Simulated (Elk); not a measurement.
Runs of Elk 11.2.3 (patched build) on MgO. Symmetry: Fm-3m, No. 225, cubic system. The conventional cell has a = 4.194 Å, b = 4.194 Å, c = 4.194 Å, α = 90.00°, β = 90.00°, γ = 90.00°. Mg (site symmetry m-3m) is surrounded by 6 O at 2.10 Å. O (site symmetry m-3m) is surrounded by 6 Mg at 2.10 Å. The cell is a database's computed one.

```csv
task,level,potentials or basis,muffin-tin radii,gmaxvr,lmaxapw,nxlo,lorbcnd,rgkmax,gap on the mesh (eV),V0 of scaled cells (Å³/atom),B0 (GPa)
equation of state,PBE,APW+lo converged,"O 1.66, Mg 2.03 bohr",20,10,2,yes,10,-,9.62,149
single point,PBE,APW+lo,"O 1.66, Mg 2.03 bohr",14,9,-,-,8,4.87,-,-
equation of state,PBEsol,APW+lo converged,"Mg 2.03, O 1.66 bohr",20,10,2,yes,10,-,(a),(b)
single point,PBE,APW+lo converged,"O 1.66, Mg 2.03 bohr",20,10,2,yes,10,4.86,-,-
```

Alike in all rows: no spin polarisation; cell as given; k mesh 11 × 11 × 11; smearing fermi-dirac 0.05 eV.

Task: Estimate the missing entries.

Result: (a) 9.36; (b) 157.

Caveats: an odd mesh through Γ misses points on the zone boundary, where band edges often lie (some runs).

Not every run made on this cell is shown here.

Wall-clock times with 2 atoms in the input: PBE single point (3 runs), 6.7 s to 3 min each on 4 threads; PBEsol equation of state, 5.8 min on 2 threads. They ran on Arm Neoverse V1. Launch command of the longest: `OMP_NUM_THREADS=2 elk`. The times give a sense of scale, and aren't a controlled comparison. The hosts were shared, so the times are rough.
